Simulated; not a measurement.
Runs of the program on ScF3. The structure is cubic, space group Pm-3m (No. 221). Conventional cell: a = 4.012 Å, b = 4.012 Å, c = 4.012 Å, α = 90.00°, β = 90.00°, γ = 90.00°. Sc (site symmetry m-3m) has 6 F at 2.01 Å as nearest neighbours. F (site symmetry 4/mmm) is surrounded by 2 Sc at 2.01 Å.

```tsv
task	level	potentials or basis	spin	U	cell	k mesh	cutoff (eV)	smearing	start of the occupations	double counting	hubbard projectors	passes for which the start of the occupations is held	relax f tol	basis error allowed	other keys	gap on the mesh (eV)	pressure (GPa)	moment (μB)	relaxed volume (Å³/atom)
relaxation of the atoms	r2SCAN	all-electron PAW datasets made for the crystal	collinear, random start	-	atoms relaxed from: cell strained at random at fixed volume	5 × 5 × 5	-	fermi-dirac 0.1 eV	-	-	-	-	-	-	-	7.06	1.2	0.00	-
band structure	PBEsol+D3(BJ)+U	all-electron LAPW, scalar-relativistic	off	Sc d U = 4 eV	atoms moved at random, drawn with an rms of 0.1 Å	7 × 7 × 7	413	fixed	auto	amf	ortho-atomic	-	-	0.001 eV/atom	-	6.49	0.2	-	-
relaxation of cell and atoms	RPBE+U	all-electron LAPW, inner shells corrected to Dirac's equation	collinear, random start	Sc d U = 3 eV	relaxed from: volume scaled by 1.08	7 × 7 × 7	-	fermi-dirac 0.025 eV	hund_eg_first	amf	ortho-atomic	11	-	0.001 eV/atom	-	6.16	0.0	0.00	17.29
band structure	RPBE+D3(BJ)+U	all-electron LAPW, scalar-relativistic	off	Sc d U = 5.3 eV	as given	7 × 7 × 7	488	fermi-dirac 0.025 eV	auto	fll	ortho-atomic	-	-	0.0001 eV/atom	hamiltonian.pseudopotentials.lapw.basis_error = 0.0001	7.77	(b)	-	-
relaxation of cell and atoms	r2SCAN-PBE	all-electron LAPW, inner shells corrected to Dirac's equation	collinear, random start	-	relaxed	7 × 7 × 7	-	gaussian 0.05 eV	-	-	-	-	0.02	0.001 eV/atom	relax.f_tol = 0.02; relax.max_displacement = 0.3; …	(a)	0.0	0.00	16.16
```

Question: Estimate the missing entries.

Answer: (a) 7.40; (b) 7.0.

Caveats: an odd mesh through Γ misses points on the zone boundary, where band edges often lie (some runs); the starting moments weren't kept (some runs); U is the effective U less J, on atomic orbitals that reach past the spheres (some runs); the relaxation stopped at its first step, so nothing moved (some runs); the program listed the state as in doubt (some runs); the typed start of the occupations wasn't kept (some runs).

The runs don't all hold the same shells in valence.

Runs at the PBE level aren't shown here.

Wall times with 4 atoms in the input: RPBE+D3(BJ)+U band structure, 17 s; r2SCAN-PBE cell relaxation, 25 s; r2SCAN relaxation, 43 s; PBEsol+D3(BJ)+U band structure, 70 s; RPBE+U cell relaxation, 1.8 min. They ran on 2 threads of AMD EPYC 9R45 (Zen 5) or Intel Xeon 6975P-C (Granite Rapids). Launch command: `dft run input.yaml --threads 2 --pin off --max-ram 5120MiB --backend cpu --events-out ev --progress --plain --runs-dir out`. This isn't a like-for-like benchmark. The hosts were shared with other jobs. The program was a development build.
